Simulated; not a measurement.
Write the native input for the program that does the following.

* Task: single point
* Functional: PBE
* Potentials or basis: all-electron LAPW, scalar-relativistic
* Cutoff: 257 eV (chosen from the basis error)
* Basis error allowed: 0.001 eV/atom
* k mesh: 8 × 8 × 8
* Occupations: gaussian, width 0.015 eV
* Spin: no spin polarisation

AlAs:

```
As Al
1.0
     0.00000    2.83040    2.83040
     2.83040    0.00000    2.83040
     2.83040    2.83040    0.00000
As Al
1 1
Direct
  0.75000 0.75000 0.75000
  0.00000 0.00000 0.00000
```

One way to write it, as run:

input.yaml

```yaml
crystal:
  lattice:
    - [0.0, 2.8304, 2.8304]
    - [2.8304, 0.0, 2.8304]
    - [2.8304, 2.8304, 0.0]
  atoms:
    - { symbol: As, position: [0.75, 0.75, 0.75] }
    - { symbol: Al, position: [0.0, 0.0, 0.0] }
kpoints:
  mp_grid: { grid: [8, 8, 8] }
scf:
  occupations: { method: gaussian, width: 0.015 }
hamiltonian:
  xc: pbe
  pseudopotentials: { kind: all_electron, lapw: { basis_error: 0.001 } }
output:
  forces: true
  stress: true
  eigenvalues: true
```

Potentials or basis: all-electron LAPW, scalar-relativistic.

The run is started by

```sh
$ dft run input.yaml --threads 1 --pin off --max-ram 3072MiB --backend cpu --events-out ev --progress --plain --runs-dir out
```

Results of the run:

```json
{
 "Pressure": "2.6 GPa",
 "Band gap on the k mesh": "1.44 eV, indirect (least direct gap 2.05 eV)"
}
```

It took 5.2 s on 1 thread of Intel(R) Xeon(R) Platinum 8559C (Emerald Rapids) (shared host), peak memory 0.31 GiB.
